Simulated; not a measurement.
Runs of the program on Mg3Sb2. The structure is trigonal, space group P-3m1 (No. 164). The conventional cell has a = 4.582 Å, b = 4.582 Å, c = 7.244 Å, α = 90.00°, β = 90.00°, γ = 120.00°. Sb (site symmetry 3m) is surrounded by 7 Mg at 2.82 to 3.15 Å. Mg (site symmetry -3m) is surrounded by 6 Sb at 3.15 Å. Mg (site symmetry 3m) has 4 Sb at 2.82 to 2.86 Å as nearest neighbours.

| task | level | cell | cutoff (eV) | points for each segment of the path | gap on the mesh (eV) | pressure (GPa) | largest force (eV/Å) |
| --- | --- | --- | --- | --- | --- | --- | --- |
| band structure | PBE | as given | 420 | 14 | 0.36 | 0.9 | 0.48 |
| relaxation of cell and atoms | LDA | relaxed | 420 | - | 0.20 | 0.0 | - |
| band structure | LDA | as given | 420 | 14 | (b) | -2.0 | 0.35 |
| band structure | PBEsol | as given | 420 | 14 | 0.36 | -0.5 | 0.45 |
| band structure | r2SCAN | as given | 500 | 14 | 0.79 | 0.0 | (a) |

Alike in all rows: potentials or basis built-in PAW; no spin polarisation; k mesh 7 × 7 × 4; smearing fermi-dirac 0.05 eV.

Task: Estimate the missing entries.

Result: (a) 0.34; (b) 0.30.

Caveats: spin-orbit coupling is left out, which moves the levels of the heavy elements; the PAW data sets come from PBE, with cores solved anew for the run's functional, which leaves a small shift of forces and pressure (some runs); the k mesh misses the band edges, so the gap on the mesh is wider than the one along the path (some runs); odd divisions of the mesh miss points on the zone boundary, where band edges often lie, so the gap on the mesh can be too wide (some runs); the plane-wave basis is chosen anew once the cell has moved, so the energies of steps on either side of that aren't comparable (some runs).

A k mesh can miss the band edges, and the runs leave out spin-orbit coupling on Sb.

Wall times with 5 atoms in the input: PBEsol band structure, 15 s; PBE band structure, 15 s; LDA band structure, 20 s; LDA cell relaxation, 22 s; r2SCAN band structure, 40 s. They ran on 2 threads of Arm Neoverse V1. Launch command: `dft run input.yaml --threads 2 --pin off --max-ram 5632MiB --backend cpu --events-out ev --progress --plain --runs-dir out`. The times give a sense of scale, and aren't a controlled comparison. The hosts were shared, so the times are rough. The program was a development build.
